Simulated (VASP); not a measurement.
# CsI (Fm-3m) in VASP: a series of runs

One crystal, CsI, is run at these levels: PBEsol; tasks: single point.

All numbers are computed with VASP 6.6.1; they aren't measurements. Logs are shortened: lines on timing, memory, paths and dates and some standing lists are left out, and cuts for length are marked.

## (1) The structure

The structure is cubic, space group Fm-3m (No. 225). Conventional cell: a = 7.810 Å, b = 7.810 Å, c = 7.810 Å, α = 90.00°, β = 90.00°, γ = 90.00°. Around Cs (site symmetry m-3m) lie 6 I at 3.91 Å. I (site symmetry m-3m) has 6 Cs at 3.91 Å as nearest neighbours.

The cell comes from a database or a generator and needn't be the stable form of this composition.

## (2) Single point, PBEsol

INCAR reads:

```
PREC     = Accurate       # precision mode
ENCUT    = 400            # plane-wave cutoff, eV
EDIFF    = 1E-6           # SCF threshold, eV
ISMEAR   = 0              # smearing method
SIGMA    = 0.05           # smearing width, eV
LREAL    = F              # projectors in reciprocal space
LASPH    = T              # aspherical terms in the spheres
NELM     = 100            # most SCF steps
ALGO     = Normal         # electronic algorithm
ISIF     = 2              # what is computed and relaxed
LWAVE    = F              # write WAVECAR
LCHARG   = F              # write CHGCAR
GGA      = PS             # functional
ADDGRID  = F
```

KPOINTS reads:

```
regular mesh
0
Gamma
  7 7 7
```

POSCAR reads:

```
CsI
1.0
    0.0000000000      3.9050812520      3.9050812520
    3.9050812520      0.0000000000      3.9050812520
    3.9050812520      3.9050812520      0.0000000000
Cs I
1 1
Direct
    0.0000000000      0.0000000000      0.0000000000
    0.5000000000      0.5000000000      0.5000000000
```

Potentials or basis: VASP PAW PBE potentials, release 64 (Cs_sv, I).

Command:

```console
$ cat potpaw_PBE.64/Cs_sv/POTCAR potpaw_PBE.64/I/POTCAR > POTCAR
$ mpirun -np 1 vasp_std > vasp.out
```

OUTCAR:

```text
PREC = Accurate
   ENCUT = 400
   EDIFF = 1E-6
   ISMEAR = 0
   LREAL = F
   LASPH = T
   NELM = 100
   ISIF = 2
   GGA = PS

 Found     20 irreducible k-points:

 Following reciprocal coordinates:
            Coordinates               Weight
  0.000000  0.000000  0.000000      1.000000
  0.142857  0.000000  0.000000      8.000000
  0.285714  0.000000  0.000000      8.000000
  0.428571  0.000000  0.000000      8.000000
  0.142857  0.142857  0.000000      6.000000
  0.285714  0.142857  0.000000     24.000000
   k-points           NKPTS =     20   k-points in BZ     NKDIM =     20   number of bands    NBANDS=     12
   number of dos      NEDOS =    301   number of ions     NIONS =      2
   total plane-waves  NPLWV =  46656
   dimension x,y,z NGX =    36 NGY =   36 NGZ =   36
   dimension x,y,z NGXF=    72 NGYF=   72 NGZF=   72
   ions per type =               1   1
   NGX,Y,Z   is equivalent  to a cutoff of  10.84, 10.84, 10.84 a.u.
   NGXF,Y,Z  is equivalent  to a cutoff of  21.67, 21.67, 21.67 a.u.
 SYSTEM =  unknown system
   PREC   = accura    normal or accurate (medium, high low for compatibility)
   ISTART =      0    job   : 0-new  1-cont  2-samecut
   ICHARG =      2    charge: 1-file 2-atom 10-const
   ISPIN  =      1    spin polarized calculation?
   LNONCOLLINEAR =      F non collinear calculations
   LSORBIT =      F    spin-orbit coupling
   LASPH  =      T    aspherical Exc in radial PAW
   ENCUT  =  400.0 eV  29.40 Ry    5.42 a.u.   9.01  9.01  9.01*2*pi/ulx,y,z
   NELM   =    100;   NELMIN=  2; NELMDL= -5     # of ELM steps
   EDIFF  = 0.1E-05   stopping-criterion for ELM
   LREAL  =      F    real-space projection
   EDIFFG = 0.1E-04   stopping-criterion for IOM
   NSW    =      0    number of steps for IOM
   IBRION =     -1    ionic relax: 0-MD 1-quasi-New 2-CG
   NFREE  =      0    steps in history (QN), initial steepest desc. (CG)
   ISIF   =      2    stress and relaxation
   ISYM   =      2    0-nonsym 1-usesym 2-fastsym
   POTIM  = 0.5000    time-step for ionic-motion
   TEBEG  =    0.0;   TEEND  =   0.0 temperature during run
   PSTRESS=    0.0 pullay stress
   NELECT =      16.0000    total number of electrons
   NUPDOWN=      -1.0000    fix difference up-down
   EMIN   =  10.00;   EMAX   =-10.00  energy-range for DOS
   EFERMI =   0.00;   METHOD = LEGACY
   ISMEAR =     0;   SIGMA  =   0.05  broadening in eV -4-tet -1-fermi 0-gaus
   EFERMI_NEDOS =   21; number of points for ismear=-14 and -15
   IALGO  =     38    algorithm
   IMIX   =      4    mixing-type and parameters
     AMIX     =   0.40;   BMIX     =  1.00
     AMIX_MAG =   1.60;   BMIX_MAG =  1.00
  volume/ion in A,a.u.               =      59.55       401.87
  Fermi-wavevector in a.u.,A,eV,Ry     =   0.838445  1.584432  9.564767  0.702991
  Thomas-Fermi vector in A             =   1.952501
   LORBIT       =      0    0 simple, 1 ext, 2 COOP (PROOUT), +10 PAW based schemes
   GGA     = PS    functional components
   LHFCALC =     F    Hartree Fock is set to
   AEXX    =    0.0000 exact exchange contribution
   IVDW    =     0    specifies the selected vdW correction
   LEPSILON=     F    determine dielectric tensor
   LRPA    =     F    only Hartree local field effects (RPA)
 non-spin polarized calculation
 Gauss-broadening in eV      SIGMA  =   0.05
  energy-cutoff  :      400.00
  volume of cell :      119.10
 maximum number of plane-waves:      2185
   NGX = 17   NGY = 17   NGZ = 17

 number of electron      16.0000001 magnetization

 Free energy of the ion-electron system (eV)
  ---------------------------------------------------
  ext. energy  EPLUGINS =         0.00000000
  ---------------------------------------------------
  free energy    TOTEN  =        -5.75498007 eV

  energy without entropy =       -5.75498007  energy(sigma->0) =       -5.75498007

 E-fermi :  -0.6169     XC(G=0):  -6.8744

 val. band max:       -0.8508528500   @ k =   0.0000   0.0000   0.0000
 cond. band min:       2.9255944962   @ k =   0.0000   0.0000   0.0000
 fundamental gap:      3.7764473461
 Fermi energy:        -0.6169415364

 k-point     1 :       0.0000    0.0000    0.0000
  band No.  band energies     occupation
      1     -20.7955      2.00000
      2     -11.0690      2.00000
      3      -7.5753      2.00000
      4      -7.5753      2.00000
      5      -7.5753      2.00000
      6      -0.8509      2.00000
      7      -0.8509      2.00000
      8      -0.8509      2.00000
      9       2.9256      0.00000
     10       4.7637      0.00000
     11       4.7637      0.00000
     12       4.7637      0.00000

 k-point     2 :       0.1429    0.0000    0.0000
  band No.  band energies     occupation
      1     -20.7941      2.00000
      2     -11.0762      2.00000
      3      -7.5760      2.00000
      4      -7.5760      2.00000
      5      -7.5679      2.00000
      6      -1.0365      2.00000
      7      -0.9196      2.00000
      8      -0.9196      2.00000
      9       3.3263      0.00000
     10       4.7294      0.00000
     11       4.9538      0.00000
     12       4.9538      0.00000

 k-point     3 :       0.2857    0.0000    0.0000
  band No.  band energies     occupation
      1     -20.7909      2.00000
      2     -11.0922      2.00000
      3      -7.5775      2.00000
      4      -7.5775      2.00000
      5      -7.5513      2.00000
      6      -1.3802      2.00000
      7      -1.0640      2.00000
      8      -1.0640      2.00000
      9       4.2010      0.00000
     10       4.8702      0.00000
     11       5.4957      0.00000
     12       5.4957      0.00000

 k-point     4 :       0.4286    0.0000    0.0000
  band No.  band energies     occupation
      1     -20.7884      2.00000
      2     -11.1049      2.00000
      3      -7.5787      2.00000
      4      -7.5787      2.00000
      5      -7.5380      2.00000
      6      -1.6099      2.00000
      7      -1.1711      2.00000
      8      -1.1711      2.00000
      9       4.8134      0.00000
     10       5.3397      0.00000
     11       6.2560      0.00000
     12       6.2560      0.00000

 k-point     5 :       0.1429    0.1429    0.0000
  band No.  band energies     occupation
      1     -20.7936      2.00000
      2     -11.0758      2.00000
      3      -7.5875      2.00000
      4      -7.5875      2.00000
      5      -7.5548      2.00000
      6      -1.1463      2.00000
      7      -0.8809      2.00000
      8      -0.8809      2.00000
      9       3.3787      0.00000
     10       4.4287      0.00000
     11       5.1751      0.00000
     12       5.1751      0.00000

 k-point     6 :       0.2857    0.1429    0.0000
  band No.  band energies     occupation
      1     -20.7911      2.00000
      2     -11.0825      2.00000
      3      -7.5958      2.00000
      4      -7.5928      2.00000
      5      -7.5569      2.00000
      6      -1.3454      2.00000
      7      -0.9966      2.00000
      8      -0.9615      2.00000
      9       3.9953      0.00000
     10       4.3523      0.00000
     11       5.6409      0.00000
     12       5.7156      0.00000

 [... further k-points ...]
[... 5 lines left out ...]
  --------------------------------------------------------------------------------------
  -------------------------------------------------------------------------------------
  Total       -0.4000800     -0.4000800     -0.4000800      0.0000000      0.0000000      0.0000000
  in kB       -5.3819193     -5.3819193     -5.3819193      0.0000000      0.0000000      0.0000000
  external PRESSURE =      -5.3819193 kB  Pullay stress =       0.0000000 kB

 VOLUME and BASIS-vectors are now :
 -----------------------------------------------------------------------------
  energy-cutoff  :      400.00
  volume of cell :      119.10
      direct lattice vectors                 reciprocal lattice vectors
     0.000000000  3.905081252  3.905081252    -0.128038309  0.128038309  0.128038309
     3.905081252  0.000000000  3.905081252     0.128038309 -0.128038309  0.128038309
     3.905081252  3.905081252  0.000000000     0.128038309  0.128038309 -0.128038309

 POSITION                                       TOTAL-FORCE (eV/Angst)
 -----------------------------------------------------------------------------------
      0.00000      0.00000      0.00000        -0.000000      0.000000      0.000000
      3.90508      3.90508      3.90508         0.000000      0.000000      0.000000
 -----------------------------------------------------------------------------------
    total drift:                                0.000000      0.000000      0.000000

  FREE ENERGIE OF THE ION-ELECTRON SYSTEM (eV)
  ---------------------------------------------------
  free  energy   TOTEN  =        -5.7549800713 eV

  energy  without entropy=       -5.7549800713  energy(sigma->0) =       -5.75498007
```

It took 7.8 s on 1 thread of Intel Xeon 6975P-C (Granite Rapids), shared host; peak memory 0.21 GiB.

The run converged, but some of its settings lie outside the range that counts as converged, so its numbers aren't taken as properties of the crystal.

Results:

- Free energy: -5.7550 eV
- Pressure: -0.5 GPa
- Band gap on the k mesh: 3.78 eV, direct

Caveat: the PAW data sets were made with another functional, which shifts forces and pressure a little; spin-orbit coupling is left out, which moves the levels of the heavy elements; an odd mesh through Γ misses points on the zone boundary, where band edges often lie.

## (3) Single point, PBEsol

INCAR is that of step 2.

KPOINTS is that of step 2.

POSCAR reads:

```
CsI
1.0
    0.0000000000      3.9050812520      3.9050812520
    3.9050812520      0.0000000000      3.9050812520
    3.9050812520      3.9050812520      0.0000000000
Cs I
1 1
Direct
    0.0068730000      0.0052240000      0.0037130000
    0.4739350000      0.5114000000      0.5078310000
```

Potentials or basis: VASP PAW PBE potentials, release 64 (Cs_sv, I).

Command:

```console
$ cat potpaw_PBE.64/Cs_sv/POTCAR potpaw_PBE.64/I/POTCAR > POTCAR
$ mpirun -np 1 vasp_std > vasp.out
```

Wall time 47 s (1 thread of Intel Xeon 6975P-C (Granite Rapids), shared host); peak memory 0.33 GiB.

These settings aren't checked as converged: the numbers below hold their error.

What came out:

```yaml
Free_energy: -5.7468 eV
Pressure: -0.5 GPa
Largest_force: 0.103 eV/Å
Band_gap_on_the_k_mesh: 3.78 eV, direct
```

Caveat: the PAW data sets were made with another functional, which shifts forces and pressure a little; spin-orbit coupling is left out, which moves the levels of the heavy elements; an odd mesh through Γ misses points on the zone boundary, where band edges often lie.

## (4) Single point, PBEsol

Changes to INCAR since step 3:

```diff
@@ -1,3 +1,3 @@
 PREC     = Accurate       # precision mode
-ENCUT    = 400            # plane-wave cutoff, eV
+ENCUT    = 460            # plane-wave cutoff, eV
 EDIFF    = 1E-6           # SCF threshold, eV
```

KPOINTS is that of step 3.

POSCAR reads:

```
CsI
1.0
    0.0000000000      3.9050812520      3.9050812520
    3.9050812520      0.0000000000      3.9050812520
    3.9050812520      3.9050812520      0.0000000000
Cs I
1 1
Direct
    0.0000000000      0.0000000000      0.0000000000
    0.5000000000      0.5000000000      0.5000000000
```

Command:

```console
$ cat potpaw_PBE.64/Cs_sv/POTCAR potpaw_PBE.64/I/POTCAR > POTCAR
$ mpirun -np 1 vasp_std > vasp.out
```

Wall time 11 s (1 thread of Intel Xeon 6975P-C (Granite Rapids), shared host); peak memory 0.24 GiB.

These settings aren't checked as converged: the numbers below hold their error.

Results:

- Free energy: -5.7548 eV
- Pressure: -0.5 GPa
- Band gap on the k mesh: 3.78 eV, direct

Caveat: the PAW data sets were made with another functional, which shifts forces and pressure a little; spin-orbit coupling is left out, which moves the levels of the heavy elements; an odd mesh through Γ misses points on the zone boundary, where band edges often lie.

## (5) Single point, PBEsol

INCAR is that of step 4.

KPOINTS is that of step 4.

POSCAR reads:

```
CsI
1.0
    0.0000000000      3.9050812520      3.9050812520
    3.9050812520      0.0000000000      3.9050812520
    3.9050812520      3.9050812520      0.0000000000
Cs I
1 1
Direct
    0.0068730000      0.0052240000      0.0037130000
    0.4739350000      0.5114000000      0.5078310000
```

Potentials or basis: VASP PAW PBE potentials, release 64 (Cs_sv, I).

Command:

```console
$ cat potpaw_PBE.64/Cs_sv/POTCAR potpaw_PBE.64/I/POTCAR > POTCAR
$ mpirun -np 1 vasp_std > vasp.out
```

OUTCAR:

```text
PREC = Accurate
   ENCUT = 460
   EDIFF = 1E-6
   ISMEAR = 0
   LREAL = F
   LASPH = T
   NELM = 100
   ISIF = 2
   GGA = PS

 Found    172 irreducible k-points:

 Following reciprocal coordinates:
            Coordinates               Weight
  0.000000  0.000000  0.000000      1.000000
  0.142857  0.000000  0.000000      2.000000
  0.000000  0.142857  0.000000      2.000000
  0.000000  0.000000  0.142857      2.000000
  0.142857  0.142857  0.142857      2.000000
  0.285714  0.000000  0.000000      2.000000
   k-points           NKPTS =    172   k-points in BZ     NKDIM =    172   number of bands    NBANDS=     12
   number of dos      NEDOS =    301   number of ions     NIONS =      2
   total plane-waves  NPLWV =  64000
   dimension x,y,z NGX =    40 NGY =   40 NGZ =   40
   dimension x,y,z NGXF=    80 NGYF=   80 NGZF=   80
   ions per type =               1   1
   NGX,Y,Z   is equivalent  to a cutoff of  12.04, 12.04, 12.04 a.u.
   NGXF,Y,Z  is equivalent  to a cutoff of  24.08, 24.08, 24.08 a.u.
 SYSTEM =  unknown system
   PREC   = accura    normal or accurate (medium, high low for compatibility)
   ISTART =      0    job   : 0-new  1-cont  2-samecut
   ICHARG =      2    charge: 1-file 2-atom 10-const
   ISPIN  =      1    spin polarized calculation?
   LNONCOLLINEAR =      F non collinear calculations
[... 59 lines left out ...]

 k-point     1 :       0.0000    0.0000    0.0000
  band No.  band energies     occupation
      1     -20.7920      2.00000
      2     -11.0726      2.00000
      3      -7.5745      2.00000
      4      -7.5723      2.00000
      5      -7.5708      2.00000
      6      -0.8588      2.00000
      7      -0.8578      2.00000
      8      -0.8576      2.00000
      9       2.9263      0.00000
     10       4.7621      0.00000
     11       4.7753      0.00000
     12       4.7933      0.00000
[... 61 lines left out ...]
 k-point     6 :       0.2857    0.0000    0.0000
  band No.  band energies     occupation
      1     -20.7875      2.00000
      2     -11.0953      2.00000
      3      -7.5768      2.00000
      4      -7.5752      2.00000
      5      -7.5475      2.00000
      6      -1.3823      2.00000
      7      -1.0683      2.00000
      8      -1.0679      2.00000
      9       4.1937      0.00000
     10       4.8933      0.00000
     11       5.4907      0.00000
     12       5.4956      0.00000

 [... further k-points ...]
[... 5 lines left out ...]
  --------------------------------------------------------------------------------------
  -------------------------------------------------------------------------------------
  Total       -0.3940794     -0.3268137     -0.3375133      0.0048336     -0.0129155      0.0044988
  in kB       -5.3011987     -4.3963338     -4.5402660      0.0650227     -0.1737413      0.0605178
  external PRESSURE =      -4.7459328 kB  Pullay stress =       0.0000000 kB

 VOLUME and BASIS-vectors are now :
 -----------------------------------------------------------------------------
  energy-cutoff  :      460.00
  volume of cell :      119.10
      direct lattice vectors                 reciprocal lattice vectors
     0.000000000  3.905081252  3.905081252    -0.128038309  0.128038309  0.128038309
     3.905081252  0.000000000  3.905081252     0.128038309 -0.128038309  0.128038309
     3.905081252  3.905081252  0.000000000     0.128038309  0.128038309 -0.128038309

 POSITION                                       TOTAL-FORCE (eV/Angst)
 -----------------------------------------------------------------------------------
      0.03490      0.04134      0.04724         0.025034     -0.073468     -0.067708
      3.98018      3.83388      3.84781        -0.025034      0.073468      0.067708
 -----------------------------------------------------------------------------------
    total drift:                                0.000023      0.000024      0.000012

  FREE ENERGIE OF THE ION-ELECTRON SYSTEM (eV)
  ---------------------------------------------------
  free  energy   TOTEN  =        -5.7466493797 eV

  energy  without entropy=       -5.7466493797  energy(sigma->0) =       -5.74664938
```

stdout:

```text
POSCAR found type information on POSCAR CsI
 POSCAR found :  2 types and       2 ions
 scaLAPACK will be used
 -----------------------------------------------------------------------------
|                                                                             |
|                                                                             |
|     You enforced a specific xc type in the INCAR file but a different       |
|     I HOPE YOU KNOW WHAT YOU ARE DOING!                                     |
|                                                                             |
 -----------------------------------------------------------------------------

 LDA part: xc-table for (Slater+PW92), standard interpolation
 POSCAR, INCAR and KPOINTS ok, starting setup
 FFT: planning ... GRIDC
 FFT: planning ... GRID_SOFT
 FFT: planning ... GRID
 WAVECAR not read
 entering main loop
```

Wall time 70 s (1 thread of Intel Xeon 6975P-C (Granite Rapids), shared host); peak memory 0.4 GiB.

These settings aren't checked as converged: the numbers below hold their error.

Results:

```
Free energy            : -5.7466 eV
Pressure               : -0.5 GPa
Largest force          : 0.103 eV/Å
Band gap on the k mesh : 3.78 eV, direct
```

Caveat: the PAW data sets were made with another functional, which shifts forces and pressure a little; spin-orbit coupling is left out, which moves the levels of the heavy elements; an odd mesh through Γ misses points on the zone boundary, where band edges often lie.

## (6) For comparison

An earlier run on the cell as given: functional PBE; potentials or basis VASP PAW PBE potentials, release 64 (Cs_sv, I); cutoff 520 eV; k mesh 6 × 6 × 6; occupations fermi-dirac, width 0.05 eV; no spin polarisation.

* Pressure: 0.2 GPa
* Band gap on the k mesh: 3.90 eV, direct
